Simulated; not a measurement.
BP: elastic constants from stress and strain

```
CELL_PARAMETERS angstrom
0.00000 2.26900 2.26900
2.26900 0.00000 2.26900
2.26900 2.26900 0.00000
ATOMIC_POSITIONS crystal
B 0.00000 0.00000 0.00000
P 0.75000 0.75000 0.75000
```

Atoms are numbered in the order listed.

The cell is COD entry 9008835, as deposited and not checked against the literature; nothing was relaxed.

All numbers below come from DFT, PBE, all-electron LAPW, scalar-relativistic.

The runs use a Γ-centred 15×15×15 k mesh, Fermi–Dirac smearing of 0.05 eV, basis error target 1 meV/atom, no spin polarisation.

The unstrained cell is at 1.09 GPa. Large strains and very small stresses are left out. Each strain is applied once, with fractional coordinates held (clamped ions), and σ below is the change of stress, positive in tension. One finite strain gives stress–strain coefficients at this pressure with an error of the order of the strain times third-order constants, a few per cent for each per cent of strain.

Question: With xy engineering shear strain of +1 %, the run gives σxy = 2.06 GPa and γxy = 2εxy = 0.0100. Which stiffness follows?

Answer: C44 (clamped ions) = σxy/γxy = 206 GPa.

Question: With z strained by +2 % at fixed volume, the run gives σzz − σxx = 8.28 GPa and εzz − εxx = 0.0299. Which stiffness follows?

Answer: C11 − C12 = (σzz − σxx)/(εzz − εxx) = 277 GPa.

Question: With equal xy, yz and zx engineering shear strains of -1 %, the run gives σxy = -2.10 GPa and γxy = 2εxy = -0.0100. Which stiffness follows?

Answer: C44 (clamped ions) = σxy/γxy = 210 GPa.

Question: Estimate the stiffness probed by this change, and the stress that it gives: equal xy, yz and zx engineering shear strains of +1 %.

Answer: σxy = 2.03 GPa and γxy = 2εxy = 0.0100, so C44 (clamped ions) = σxy/γxy = 203 GPa.

Question: Scaling the volume by 0.9900 and 1.0100 gives 2.79 GPa and -0.53 GPa. Combine this with the best C11 − C12 to estimate C11 and C12.

Answer: B = −ΔP/Δln V = 166.1 GPa = (C11 + 2 C12)/3; with C11 − C12 = 277.3 GPa, C11 = B + (2/3)(C11 − C12) = 351 GPa and C12 = B − (C11 − C12)/3 = 74 GPa.

Time and hardware: 7 timed runs behind this (inputs of 2 atoms) needed 14 to 65 s of wall time each (median 27 s), on one thread of various Arm Neoverse and Intel Xeon processors (where recorded). Some hosts were shared, and the program was a development build.
